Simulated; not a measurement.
**AgAu under changes of volume**

One of the cells (17.522 Å³/atom); the others are scaled copies at fixed shape and fractional positions:

```
CELL_PARAMETERS angstrom
2.93517 0.00000 0.00000
-1.46758 2.54193 0.00000
0.00000 0.00000 4.69691
ATOMIC_POSITIONS crystal
Au 0.66667 0.33333 0.00000
Ag 0.00000 0.00000 0.50000
```

The cell comes from a database or a generator and needn't be the stable form of this composition.

* Program: an electronic-structure code
* Functional: PBEsol
* Potentials or basis: built-in PAW
* Cutoff: 420 eV (not typed: the program's choice for these potentials)
* k mesh: 10 × 10 × 6
* Occupations: fermi-dirac, width 0.05 eV
* Spin: no spin polarisation

```csv
volume (Å³/atom),energy over the lowest point (meV/atom),pressure (GPa)
16.470,4.10,3.6
16.821,0.00,0.3
17.171,2.42,-2.4
17.522,10.47,-4.9
17.872,23.43,-7.0
18.223,?,?
18.573,61.75,-10.4
```

What does the run at 18.223 Å³/atom give?

Energy over the lowest point 40.71 meV/atom; pressure -8.8 GPa.

Worked out: A Birch-Murnaghan fit of order 3 (a polynomial in V^(-2/3)) to the other rows has its minimum at 16.86 Å³/atom with B0 = V·E''(V) = 140 GPa and B' = 5.5 at fixed shape and positions, which overstates the stiffness. It gives 40.75 meV/atom at 18.223 Å³/atom, against the run's 40.71, and -dE/dV = -8.8 GPa, against -8.8.

Energies are extrapolated to zero smearing.

Caveats: the PAW data sets come from PBE, with cores solved anew for the run's functional, which leaves a small shift of forces and pressure.

Time and hardware: 7 timed runs behind this (PBEsol single point; inputs of 2 atoms) needed 2.8 to 4.1 s of wall time each (median 3 s), on one thread of Intel Xeon at 2.3 GHz. Launch command: `dft run input.yaml --threads 1 --pin off --max-ram 3584MiB --backend cpu --events-out ev --progress --plain --runs-dir out`. The hosts were shared with other jobs. The program was a development build.
